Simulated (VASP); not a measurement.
Wanted: the native input for a VASP 6.6.1 run.

```yaml
Task: single point
Functional: PBE
Potentials_or_basis: VASP PAW PBE potentials, release 64 (Ga_d, P)
Cutoff: 520 eV
k_mesh: 9 × 9 × 4
Occupations: gaussian, width 0.05 eV
Spin: no spin polarisation
Dipole_correction: no
Further_INCAR_settings: ALGO = Normal; EDIFF = 1e-06; NBANDS = 26
```

The structure of GaP lies in POSCAR:

```
GaP
1.0
    3.7258675896      0.0000000000      0.0000000000
   -1.8629337948      3.2266959838      0.0000000000
    0.0000000000      0.0000000000      6.3936801415
Ga P
2 2
Direct
    0.6666666667      0.3333333333      0.4999502976
    0.3333333333      0.6666666667      0.9999502976
    0.6666666667      0.3333333333      0.8740497024
    0.3333333333      0.6666666667      0.3740497024
```

Measurements of this composition are mostly on another form, of space group No. 216.

The cell isn't the ideal one: strain -0.040 along x and y, +0.000 along z, atoms carried along.

These files were run (other wordings do the same):

INCAR

```
SYSTEM = GaP
PREC = Accurate ; ENCUT = 520
EDIFF = 1E-6 ; ISMEAR = 0
SIGMA = 0.05 ; LREAL = .False.
LASPH = .True. ; NELM = 60
ALGO = Normal ; ISIF = 2
LWAVE = .False. ; LCHARG = .False.
GGA = PE ; NBANDS = 26
```

KPOINTS

```
regular mesh
0
Gamma
  9 9 4
  0 0 0
```

Potentials or basis: VASP PAW PBE potentials, release 64 (Ga_d, P).

Command:

```sh
$ cat potpaw_PBE.64/Ga_d/POTCAR potpaw_PBE.64/P/POTCAR > POTCAR
$ mpirun -np 1 vasp_std > vasp.out
```

Results of the run:

```json
{"Pressure": "7.7 GPa", "Largest force": "0.427 eV/Å", "Band gap on the k mesh": "1.56 eV, indirect (least direct gap 1.87 eV)"}
```

Caveat: an odd mesh through Γ misses points on the zone boundary, where band edges often lie.

Wall time 49 s on 1 thread of Intel(R) Xeon(R) Platinum 8375C CPU @ 2.90GHz (Ice Lake), with other jobs on the host, peak memory 0.21 GiB.
